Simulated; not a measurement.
# TlF under compression and expansion

```yaml
crystal:
  lattice:
    - [0.00000, 2.74750, 3.04000]
    - [2.59000, 0.00000, 3.04000]
    - [2.59000, 2.74750, 0.00000]
  atoms:
    - { symbol: Tl, position: [0.00000, 0.00000, 0.00000] }
    - { symbol: F, position: [0.50000, 0.50000, 0.50000] }
```

The geometry is COD entry 1010462, unchecked; take it as a test cell. It is an old determination, and later ones may differ.

Spin–orbit coupling is left out, though it moves levels of the heavy atoms by tenths of an eV or more.

Methods: DFT, PBE, all-electron LAPW, scalar-relativistic; DFT, PBE, PAW with the program's default frozen-core files, scalar-relativistic.

For LAPW: a Γ-centred 9×9×9 k mesh, Fermi–Dirac smearing of 0.01 eV, basis error target 1 meV/atom, no spin polarisation. PAW takes a cutoff of 420 eV at this cell. The runs share mesh, smearing and spin set-up. Plane-wave (PAW) pressures include the program's estimate of the Pulay term.

The cell above is scaled evenly, with fractional coordinates and shape held.

```
V/V(cell)  V (Å³/atom)  P, LAPW (GPa)  P, PAW (GPa)  gap on the k mesh, LAPW (eV)  free energy over the lowest listed, PAW (meV/atom)
   0.9600       20.767              ?             ?                             ?                                                   ?
   0.9800       21.200           4.78          4.79                          2.20                                                27.5
   1.0000       21.633           3.80          3.81                          2.27                                                15.9
   1.0200       22.065           2.92          2.93                          2.33                                                 6.8
   1.0400       22.498           2.14          2.14                          2.39                                                 0.0
```

(1) Fill in the row V/V(cell) = 0.9600.

## Answers

(1) P, LAPW (GPa) = 5.87, P, PAW (GPa) = 5.88, gap on the k mesh, LAPW (eV) = 2.13, free energy over the lowest listed, PAW (meV/atom) = 41.9.

Cost: 10 timed runs behind this (inputs of 2 atoms) took 6.8 to 46 s of wall time each (median 35 s), on one thread (processor not recorded). The program was a development build.
